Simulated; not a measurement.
Input and command of a calculation (plane waves; scalar-relativistic PAW potentials unless the input names others):

```yaml
crystal:
  lattice:
    - [0.0, 3.5844441289, 3.5844441289]
    - [3.5844441289, 0.0, 3.5844441289]
    - [3.5844441289, 3.5844441289, 0.0]
  atoms:
    - { symbol: Hf, position: [0.0, 0.0, 0.0] }
    - { symbol: Hf, position: [0.25, 0.25, 0.25] }
    - { symbol: V, position: [0.625, 0.625, 0.625] }
    - { symbol: V, position: [0.125, 0.625, 0.625] }
    - { symbol: V, position: [0.625, 0.625, 0.125] }
    - { symbol: V, position: [0.625, 0.125, 0.625] }
basis:
  ecutwfc: 420
kpoints:
  mp_grid: { grid: [8, 8, 8], kspacing: 0.3 }
hamiltonian:
  xc: pbe
scf:
  occupations: { method: gaussian, width: 0.1 }
  max_iter: 75
output:
  forces: true
  eigenvalues: true
  stress: true
```

```bash
dft run input.yaml --threads 1 --pin off --max-ram 2560MiB --backend cpu --events-out ev --progress --plain --runs-dir out
```

Task: Will this input run?

Result: The program refuses it, because of a mesh typed together with a spacing (kpoints.mp_grid.kspacing: not typed → 0.3). Without that key it is accepted.

Abridged log:
```
Error: invalid value for `kpoints.mp_grid.kspacing`: mutually exclusive with `grid` — set one or the other
```